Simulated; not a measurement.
# PtSe2 (Sudovikovite) (P-3m1): notebook

One crystal, PtSe2 (Sudovikovite), is run at these levels: PBEsol; tasks: band structure, phonons, elastic constants.

Everything below comes from runs of the program. Logs are shortened: lines on timing, memory, paths and dates and some standing lists are left out, and cuts for length are marked.

## 1. Starting point

It takes space group P-3m1 (No. 164, trigonal). Conventional cell: a = 3.724 Å, b = 3.724 Å, c = 5.062 Å, α = 90.00°, β = 90.00°, γ = 120.00°. Pt (site symmetry -3m) is surrounded by 6 Se at 2.49 Å. Around Se (site symmetry 3m) lie 3 Pt at 2.49 Å.

## 2. Band structure, PBEsol, spin-orbit coupling, no magnetisation

input.yaml reads:

```yaml
crystal:
  lattice:
    - [3.724, 0.0, 0.0]
    - [-1.862, 3.2250786037, 0.0]
    - [0.0, 0.0, 5.062]
  atoms:
    - { symbol: Pt, position: [0.0, 0.0, 0.0] }
    - { symbol: Se, position: [0.6666666667, 0.3333333333, 0.75] }
    - { symbol: Se, position: [0.3333333333, 0.6666666667, 0.25] }
hamiltonian:
  xc: pbesol
  pseudopotentials: { kind: paw_fr }
magnetization:
  noncollinear: true
  spin_orbit: true
kpoints:
  mp_grid: { grid: [8, 8, 5] }
  band_path:
    path:
      - [[0.0, 0.0, 0.0], [0.5, 0.0, 0.0], [0.3333333333, 0.3333333333, 0.0], [0.0, 0.0, 0.0], [0.0, 0.0, 0.5], [0.5, 0.0, 0.5], [0.3333333333, 0.3333333333, 0.5], [0.0, 0.0, 0.5]]
      - [[0.5, 0.0, 0.5], [0.5, 0.0, 0.0]]
      - [[0.3333333333, 0.3333333333, 0.0], [0.3333333333, 0.3333333333, 0.5]]
    npoints: 14
scf:
  occupations: { method: fermi_dirac, width: 0.05 }
  n_extra_bands: 7
output:
  forces: true
  stress: true
  eigenvalues: true
  fatbands: true
```

Potentials or basis: built-in PAW.

Launch:

```bash
dft run input.yaml --threads 2 --pin off --max-ram 5632MiB --backend cpu --events-out ev --progress --plain --runs-dir out
```

Output:

```text
Warning: RAYON_NUM_THREADS=2 ignored (pool sized by the plan → 2); use --threads N
scf.n_extra_bands = 7 over 50 filled bands (N_el = 50.0): the run solves 57 bands
Engine: dft, aarch64-unknown-linux-gnu
Pseudopotentials: kind: paw_fr
Pseudopotential: Pt, paw_fr, valence charge 18, recommended cutoff 420 eV (normal), Pt.paw#standard-fr
Pseudopotential: Se, paw_fr, valence charge 16, recommended cutoff 420 eV (normal), Se.paw#standard-fr
Functional definition: PBEsol
  exchange = pbesol_x
  correlation = pbesol_c
non-collinear run that drives no moment, with spin-orbit: no starting moment large enough to seed its density (crystal.atoms[].spin), no starting occupations that ask for one, no magnetisation constraint and no magnetic field, so the semilocal B_xc is pinned to zero
Crystal: 3 atoms, lattice volume = 60.796 Å³
Basis set: ecut = 420 eV, 1205 PW (Γ), exchange–correlation on 50×50×72 points (8 copies of the dense FFT grid, shifted against one another)
Bands: 57, of which v1, the nominal top of the filled ones, is band 50 counted from 1 (49 counted from 0)
Symmetry: 12 space group operations + 12 with time reversal
Magnetic group: BNS 164.86 (UNI 1316), of the structure as read, at distance tolerance 3.9e-5 Å
k-points: 40 of 320
Projection manifold: j_resolved (fully-relativistic pseudo-atomic orbitals)
Non-local potential: Pt, projectors of the file, l = 0: 3, l = 1: 4, l = 2: 4, l = 3: 2
Non-local potential: Se, projectors of the file, l = 0: 2, l = 1: 4, l = 2: 6, l = 3: 2
PAW form: soft (Blöchl's): semilocal exchange-correlation on the pseudo side does not see the compensation charge
PAW frozen core: Pt, regenerated for the run's functional, and the local potential with it (the file was generated under x = pbe(κ = 0.804, μ = 0.2195149727645171), c = pbe(β = 0.06672455060314922))
PAW frozen core: Se, regenerated for the run's functional, and the local potential with it (the file was generated under x = pbe(κ = 0.804, μ = 0.2195149727645171), c = pbe(β = 0.06672455060314922))
PAW one-centre angular grid: Pt, 590 points (default); XC on 64 Gauss nodes
PAW one-centre angular grid: Se, 590 points (default); XC on 96 Gauss nodes
Initial density: superposition of atomic densities (chi_scale 0.1, normalization cell, long waves kept (reshape's long-wave potential 0.01 eV rms))
Initial wavefunctions: pseudopotential atomic-orbital guess
Functional: x = pbesol(κ = 0.804, μ = 0.12345679012345678), c = pbesol(β = 0.046)
SCF iter   1: F=—  HF=-23267.927409 eV  |F-HF|=—  |Δ(HF+E_count)|=         —  Δρ=5.42e-2  dr2=8.74e-1  dr2_m=0.00e0 (ungated)  ethr=3.10e-3  |M|=0.00e0 ∫|m|=0.00e0 μB  |m|>n=0.0e0 m-floor=0.0e0 τ_xc=0.0e0  β_m=0.30  ⟨swp⟩=7.6  Hψ=10096  notcnv=0
preconditioner: auto → Resta (q_TF=auto, 2.641 Å⁻¹)  ε∞=7.2  [insulator: Δε(μ)=0.226 eV  Ē_g=8.960 eV  σ=0.050 eV  W_gap=0.81  n_scr=22 (ndim 8)  ℏωp=22.3 eV  f_vac=0.017  D(μ)=0.30/eV (n_scr^D=0)  ε∞_Penn≈7.2]
spin=Noncollinear: Resta preconditioning applied to the charge; magnetization (m_x, m_y, m_z) channels mix plain (no charge-response kernel on spin).
SCF iter   2: F=—  HF=-23267.798007 eV  |F-HF|=—  |Δ(HF+E_count)|=   1.29e-1  Δρ=3.57e-2  dr2=3.50e-1  dr2_m=0.00e0 (ungated)  ethr=1.75e-3  |M|=0.00e0 ∫|m|=0.00e0 μB  |m|>n=0.0e0 m-floor=0.0e0 τ_xc=0.0e0  β_m=0.52  ⟨swp⟩=2.0  Hψ=2893  notcnv=0  defer=37
preconditioner: auto → Kerker (q_TF=auto, 2.641 Å⁻¹)  [metal: Δε(μ)=0.093 eV  Ē_g=8.969 eV  σ=0.050 eV  W_gap=0.41  n_scr=22 (ndim 8)  ℏωp=22.3 eV  f_vac=0.017  D(μ)=0.65/eV (n_scr^D=2)]
spin=Noncollinear: Kerker preconditioning applied to the charge; magnetization (m_x, m_y, m_z) channels mix plain (no charge-response kernel on spin).
SCF iter   3: F=—  HF=-23267.721636 eV  |F-HF|=—  |Δ(HF+E_count)|=   7.64e-2  Δρ=1.17e-2  dr2=7.10e-2  dr2_m=0.00e0 (ungated)  ethr=7.00e-4  |M|=0.00e0 ∫|m|=0.00e0 μB  |m|>n=0.0e0 m-floor=0.0e0 τ_xc=0.0e0  β_m=0.75  ⟨swp⟩=2.5  Hψ=3112  notcnv=0  defer=42
SCF iter   4: F=—  HF=-23267.705698 eV  |F-HF|=—  |Δ(HF+E_count)|=   1.59e-2  Δρ=1.92e-3  dr2=5.39e-3  dr2_m=0.00e0 (ungated)  ethr=1.42e-4  |M|=0.00e0 ∫|m|=0.00e0 μB  |m|>n=0.0e0 m-floor=0.0e0 τ_xc=0.0e0  β_m=0.74  ⟨swp⟩=2.3  Hψ=3195  notcnv=0  defer=42
SCF iter   5: F=—  HF=-23267.704764 eV  |F-HF|=—  |Δ(HF+E_count)|=   9.34e-4  Δρ=1.16e-3  dr2=1.65e-3  dr2_m=0.00e0 (ungated)  ethr=1.08e-5  |M|=0.00e0 ∫|m|=0.00e0 μB  |m|>n=0.0e0 m-floor=0.0e0 τ_xc=0.0e0  β_m=0.86  ⟨swp⟩=2.0  Hψ=4052  notcnv=0  defer=42
SCF iter   6: F=—  HF=-23267.704626 eV  |F-HF|=—  |Δ(HF+E_count)|=   1.38e-4  Δρ=5.41e-4  dr2=2.46e-4  dr2_m=0.00e0 (ungated)  ethr=3.31e-6  |M|=0.00e0 ∫|m|=0.00e0 μB  |m|>n=0.0e0 m-floor=0.0e0 τ_xc=0.0e0  β_m=0.93  ⟨swp⟩=2.0  Hψ=2986  notcnv=0  defer=42
SCF iter   7: F=—  HF=-23267.704601 eV  |F-HF|=—  |Δ(HF+E_count)|=   2.42e-5  Δρ=1.38e-4  dr2=1.86e-5  dr2_m=0.00e0 (ungated)  ethr=4.93e-7  |M|=0.00e0 ∫|m|=0.00e0 μB  |m|>n=0.0e0 m-floor=0.0e0 τ_xc=0.0e0  β_m=0.97  ⟨swp⟩=2.0  Hψ=3049  notcnv=0  defer=42
SCF iter   8: F=—  HF=-23267.704598 eV  |F-HF|=—  |Δ(HF+E_count)|=   3.15e-6  Δρ=3.52e-5  dr2=1.43e-6  dr2_m=0.00e0 (ungated)  ethr=3.72e-8  |M|=0.00e0 ∫|m|=0.00e0 μB  |m|>n=0.0e0 m-floor=0.0e0 τ_xc=0.0e0  β_m=0.98  ⟨swp⟩=2.0  Hψ=3141  notcnv=0  defer=42
SCF iter   9: F=—  HF=-23267.704599 eV  |F-HF|=—  |Δ(HF+E_count)|=   4.67e-7  Δρ=1.12e-5  dr2=1.37e-7  dr2_m=0.00e0 (ungated)  ethr=2.86e-9  |M|=0.00e0 ∫|m|=0.00e0 μB  |m|>n=0.0e0 m-floor=0.0e0 τ_xc=0.0e0  β_m=0.99  ⟨swp⟩=2.0  Hψ=2922  notcnv=0  defer=42
SCF iter  10: F=-23267.704599 eV  HF=-23267.704599 eV  |F-HF|=2.75e-9  |Δ(HF+E_count)|=   6.43e-8  Δρ=3.35e-6  dr2=6.94e-9  dr2_m=0.00e0 (ungated)  ethr=2.00e-10  |M|=0.00e0 ∫|m|=0.00e0 μB  |m|>n=0.0e0 m-floor=0.0e0 τ_xc=0.0e0  ⟨swp⟩=8.0  Hψ=8395  notcnv=0
SCF 1 converged in 10 iterations: F = -23267.704599 eV  dr2 = 6.94e-9
NSCF: frozen V_eff on 129 k-points
SCF converged after 10 iterations
Magnetization: |M| = 0.0000 μB,  M = (+0.0000, +0.0000, +0.0000) μB
Absolute magnetization: 0.0000 μB (∫|m|)
  site 0: m = (+0.0000, +0.0000, +0.0000) μB, |m| = 0.0000 μB  (R = 1.03 Å)
  site 1: m = (+0.0000, +0.0000, +0.0000) μB, |m| = 0.0000 μB  (R = 1.03 Å)
  site 2: m = (+0.0000, +0.0000, +0.0000) μB, |m| = 0.0000 μB  (R = 1.03 Å)
Free energy (F): -23267.704599 eV
Harris-Foulkes:  -23267.704599 eV  (|F-HF|=2.75e-9)
Internal energy: -23267.698615 eV  (E = F + TS)
E sigma→0 (E₀):  -23267.701607 eV
Entropy (-TS):   -0.005984 eV (-1.995 meV/atom)
Fermi energy:    13.255385 eV
--- Per-component energies (eV) ---
  E_band       = -971.875814
  E_kinetic    = 875.531492
  E_local      = -6793.572807  (includes V_loc(G=0)·N_el)
  E_nonlocal   = -992.299155
  E_hartree    = 3146.084909
  E_xc         = -467.881316
  E_vxc        = -499.858021  (∫ρ·V_xc dr)
  E_paw        = -13079.941960  (= ΣΔE_a)
  E_vpaw       = 146.154691  (= ΣTr[D̂ρ^β])
  E_aug_tail   = -0.001039  (compensation charges beyond the density's cutoff)
  E_ewald      = -5957.935364
  E_core_change = 2.316623  (= ΣΔE_core)
  E_smearing   = -0.005984  (= −TS)
  E_closure    = 0.000000  (closes the sum)
  Σ components = -23267.704599   (vs F -23267.704599, Δ=0.00e0)
--- Forces (eV/Å), atoms counted from 1 ---
  atom   1  Pt    -0.00000000    -0.00000000    -0.00000000
  atom   2  Se     0.00000000    -0.00000000    -0.34854206
  atom   3  Se    -0.00000000     0.00000000     0.34854206
  max |Σ_I F_I| component: 5.55e-17 eV/Å
--- Stress (GPa, compression-positive) ---
        2.561287       0.000000      -0.000000
       -0.000000       2.561287       0.000000
       -0.000000       0.000000       1.387182
  P = ⅓ Tr σ = 2.1699 GPa (21.699 kbar)
--- Band table (eV; the first three rows and the last of 40) ---
  k-point 0: bands = ["-86.2562", "-86.2562", "-51.6168", "-51.6168", "-36.6350", "-36.6350", "-36.5655", "-36.5655", "-35.9107", "-35.9107", "-35.8961", "-35.8961", "-35.8935", "-35.8935", "-35.8844", "-35.8844", "-35.0198", "-35.0198", "-35.0169", "-35.0169", "-35.0066", "-35.0066", "-34.9974", "-34.9974", "-34.9969", "-34.9969", "-34.9954", "-34.9954", "-2.5547", "-2.5547", "0.2903", "0.2903", "5.9068", "5.9068", "6.4058", "6.4058", "6.7295", "6.7295", "8.9385", "8.9385", "9.2325", "9.2325", "10.7146", "10.7146", "11.7913", "11.7913", "12.3520", "12.3520", "13.6310", "13.6310", "14.6062", "14.6062", "14.7150", "14.7150", "16.6199", "16.6199", "17.2742"]
  k-point 1: bands = ["-86.2562", "-86.2562", "-51.6168", "-51.6168", "-36.6350", "-36.6350", "-36.5655", "-36.5655", "-35.9106", "-35.9106", "-35.8962", "-35.8962", "-35.8932", "-35.8932", "-35.8847", "-35.8847", "-35.0198", "-35.0198", "-35.0169", "-35.0169", "-35.0062", "-35.0062", "-34.9978", "-34.9978", "-34.9968", "-34.9968", "-34.9955", "-34.9955", "-2.4084", "-2.4084", "-0.0605", "-0.0605", "6.4021", "6.4021", "6.4216", "6.4216", "6.7651", "6.7651", "8.9535", "8.9535", "9.2188", "9.2188", "10.6552", "10.6552", "11.6452", "11.6452", "12.1726", "12.1726", "12.7765", "12.7765", "14.9110", "14.9110", "14.9852", "14.9852", "16.9147", "16.9147", "18.1338"]
  k-point 2: bands = ["-86.2562", "-86.2562", "-51.6168", "-51.6168", "-36.6350", "-36.6350", "-36.5655", "-36.5655", "-35.9104", "-35.9104", "-35.8963", "-35.8963", "-35.8927", "-35.8927", "-35.8851", "-35.8851", "-35.0198", "-35.0198", "-35.0170", "-35.0170", "-35.0055", "-35.0055", "-34.9985", "-34.9985", "-34.9965", "-34.9965", "-34.9957", "-34.9957", "-2.0670", "-2.0670", "-0.6851", "-0.6851", "6.4474", "6.4474", "6.7420", "6.7420", "7.4193", "7.4193", "9.0397", "9.0397", "9.1977", "9.1977", "10.3146", "10.3146", "11.4556", "11.4556", "11.6901", "11.6901", "11.9315", "11.9315", "15.3923", "15.3923", "15.4524", "15.4524", "17.5681", "17.5681", "19.2448"]
  k-point 39: bands = ["-86.2560", "-86.2560", "-51.6184", "-51.6184", "-36.6379", "-36.6379", "-36.5698", "-36.5698", "-35.9098", "-35.9098", "-35.9037", "-35.9037", "-35.8909", "-35.8909", "-35.8861", "-35.8861", "-35.0184", "-35.0184", "-35.0172", "-35.0172", "-35.0049", "-35.0049", "-35.0033", "-35.0033", "-34.9953", "-34.9953", "-34.9940", "-34.9940", "-0.5906", "-0.5906", "-0.4475", "-0.4475", "6.1665", "6.1665", "6.6641", "6.6641", "7.2638", "7.2638", "8.1966", "8.1966", "8.4809", "8.4809", "9.3049", "9.3049", "9.6017", "9.6017", "10.6752", "10.6752", "10.9852", "10.9852", "14.6689", "14.6689", "15.1877", "15.1877", "18.9698", "18.9698", "19.9420"]
```

Run time: 77 s. Hardware: 2 threads of Arm Neoverse V2, shared host; peak memory 0.7 GiB.

What came out:

```yaml
Free_energy: -23267.7046 eV
Pressure: 2.2 GPa
Largest_force: 0.349 eV/Å
Band_gap_on_the_k_mesh: none (metal or under the smearing width)
```

Forces in eV/Å, atoms in the order of the input:
```
Pt   0.000  0.000  0.000
Se   0.000  0.000 -0.349
Se   0.000  0.000  0.349
```

Stress tensor (GPa, compression positive):
```
2.56 0.00 0.00
0.00 2.56 0.00
0.00 0.00 1.39
```

Levels at the corners of the path, in eV from the Fermi level:
| point | band 46 | band 47 | band 48 | band 49 | band 50 | band 51 | band 52 | band 53 | band 54 | band 55 |
| --- | --- | --- | --- | --- | --- | --- | --- | --- | --- | --- |
| Γ | -1.46 | -0.90 | -0.90 | 0.38 | 0.38 | 1.35 | 1.35 | 1.46 | 1.46 | 3.36 |
| M | -3.51 | -3.32 | -3.32 | -2.83 | -2.83 | 0.61 | 0.61 | 2.29 | 2.29 | 4.67 |
| K | -2.82 | -2.02 | -2.02 | -1.81 | -1.81 | -0.11 | -0.11 | 0.04 | 0.04 | 3.94 |
| Γ | -1.46 | -0.90 | -0.90 | 0.38 | 0.38 | 1.35 | 1.35 | 1.46 | 1.46 | 3.36 |
| A | -1.79 | -1.75 | -1.75 | -1.36 | -1.36 | 2.22 | 2.22 | 2.28 | 2.28 | 4.45 |
| L | -3.02 | -2.98 | -2.98 | -1.43 | -1.43 | 0.93 | 0.93 | 1.48 | 1.48 | 4.45 |
| H | -3.72 | -2.61 | -2.61 | -2.39 | -2.39 | 1.90 | 1.90 | 1.99 | 1.99 | 6.44 |
| A | -1.79 | -1.75 | -1.75 | -1.36 | -1.36 | 2.22 | 2.22 | 2.28 | 2.28 | 4.45 |
| L | -3.02 | -2.98 | -2.98 | -1.43 | -1.43 | 0.93 | 0.93 | 1.48 | 1.48 | 4.45 |
| M | -3.51 | -3.32 | -3.32 | -2.83 | -2.83 | 0.61 | 0.61 | 2.29 | 2.29 | 4.67 |
| K | -2.82 | -2.02 | -2.02 | -1.81 | -1.81 | -0.11 | -0.11 | 0.04 | 0.04 | 3.94 |
| H | -3.72 | -2.61 | -2.61 | -2.39 | -2.39 | 1.90 | 1.90 | 1.99 | 1.99 | 6.44 |

Caveat: the PAW data sets come from PBE, with cores solved anew for the run's functional, which leaves a small shift of forces and pressure.

(Part 1 of 2 ends here.)
